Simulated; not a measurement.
Input file:

```yaml
crystal:
  lattice:
    - [4.8541, 0.0, 0.0]
    - [0.0, 4.8541, 0.0]
    - [0.0, 0.0, 4.8541]
  atoms:
    - { symbol: Ca, position: [0.0, 0.5, 0.5] }
    - { symbol: Ca, position: [0.5107826374, 0.0212294761, 0.5196967512] }
    - { symbol: Ca, position: [0.5, 0.5, 0.0] }
    - { symbol: Sb, position: [0.5, 0.5, 0.5] }
    - { symbol: "N", position: [0.0, 0.0, 0.0] }
basis:
  ecutwfc: 420
kpoints:
  mp_grid: { grid: [6, 6, 6] }
hamiltonian:
  xc: pbesol
scf:
  occupations: { method: gaussian, width: 0.1 }
output:
  forces: true
  stress: true
  eigenvalues: true
  populations: true
```

It can be run as
```bash
dft run input.yaml --threads 1 --pin off --backend cpu --events-out ev --progress --plain --runs-dir out  # memory cap (--max-ram) not shown
```

Method: DFT PBEsol, scalar-relativistic, plane waves, PAW.

Abridged output (final results; tables in files aren't shown):

```
SCF 1 converged in 8 iterations: F = -12159.839178 eV  dr2 = 3.22e-8
SCF converged after 8 iterations
Free energy (F): -12159.839178 eV
Harris-Foulkes:  -12159.839178 eV  (|F-HF|=1.43e-8)
Internal energy: -12159.838272 eV  (E = F + TS)
E sigma→0 (E₀):  -12159.838725 eV
Entropy (-TS):   -0.000906 eV (-0.181 meV/atom)
Fermi energy:    8.796727 eV
--- Per-component energies (eV) ---
  E_band       = -561.523859
  E_kinetic    = 1195.780915
  E_local      = -4687.149460  (includes V_loc(G=0)·N_el)
  E_nonlocal   = 610.427309
  E_hartree    = 1861.332273
  E_xc         = -612.616466
  E_vxc        = -694.289901  (∫ρ·V_xc dr)
  E_paw        = -7133.422340  (= ΣΔE_a)
  E_vpaw       = -708.960136  (= ΣTr[D̂ρ^β])
  E_aug_tail   = 0.000057  (compensation charges beyond the density's cutoff)
  E_ewald      = -3394.906900
  E_core_change = 0.716339  (= ΣΔE_core)
  E_smearing   = -0.000906  (= −TS)
--- Forces (eV/Å), atoms counted from 1 ---
  atom   1  Ca     0.13756588     0.26822167    -0.04418437
  atom   2  Ca     0.23006191    -3.95922884     0.42038660
  atom   3  Ca    -0.02459039     0.26893031     0.25180285
  atom   4  Sb    -0.24755000     3.36549808    -0.45354568
  atom   5  N     -0.09553140     0.05646383    -0.17454035
--- Stress (GPa, compression-positive) ---
       32.264982      -0.182347      -0.013925
       -0.182347      33.195539      -0.332774
       -0.013925      -0.332774      32.358514
  P = ⅓ Tr σ = 32.6063 GPa (326.063 kbar)
--- Band table (eV; the first three rows and the last of 112) ---
  k-point 0: bands = ["-32.1217", "-32.0345", "-32.0315", "-20.3165", "-20.2939", "-20.2081", "-20.2061", "-20.1959", "-13.8295", "-13.8190", "-13.8125", "-13.1198", "-13.1144", "-13.1126", "-13.1100", "-13.0983", "-13.0948", "-2.8042", "-2.1434", "7.3205", "7.3346", "7.3610", "8.1239", "8.6988", "8.7683", "8.8610", "8.9750", "9.0798", "9.1560", "9.5008"]
  k-point 1: bands = ["-32.1152", "-32.0374", "-32.0309", "-20.3397", "-20.3076", "-20.2091", "-20.2065", "-20.1972", "-13.8445", "-13.8086", "-13.7410", "-13.1307", "-13.1245", "-13.1201", "-13.1100", "-13.1003", "-13.0953", "-2.7507", "-1.9872", "6.7802", "7.2831", "7.3126", "7.6051", "8.2183", "8.2449", "9.0414", "9.0676", "9.6571", "9.7162", "9.7876"]
  k-point 2: bands = ["-32.1007", "-32.0441", "-32.0305", "-20.4098", "-20.3100", "-20.2116", "-20.2070", "-20.1997", "-13.8370", "-13.7892", "-13.6249", "-13.1749", "-13.1406", "-13.1321", "-13.1103", "-13.1008", "-13.0948", "-2.6746", "-1.5875", "5.7057", "6.9528", "7.1703", "7.2081", "7.8275", "7.8374", "9.1831", "9.4855", "10.1772", "10.3699", "10.4152"]
  k-point 111: bands = ["-32.0489", "-32.0457", "-32.0433", "-20.5204", "-20.5032", "-20.2181", "-20.2171", "-20.2069", "-14.4730", "-13.2923", "-13.2913", "-13.2856", "-13.1304", "-13.1265", "-12.9899", "-12.9818", "-12.9808", "-2.6230", "0.6669", "4.4305", "4.4384", "4.4842", "7.4242", "7.4324", "7.4343", "10.2552", "10.9556", "10.9928", "11.0095", "11.1426"]
--- Löwdin populations: 5 sites ---
  site symbol q [e]
     0     Ca      8.4475
     1     Ca      8.4470
     2     Ca      8.4475
     3     Sb     16.9104
     4      N      6.2883
  spilling = 0.029185 (of n_electrons = 50.000000)
```

Self-consistency was reached.

Time and hardware: the PBEsol single point behind this (5 atoms in its input) took 42 s of wall time on one thread (processor not recorded). The program was a development build.
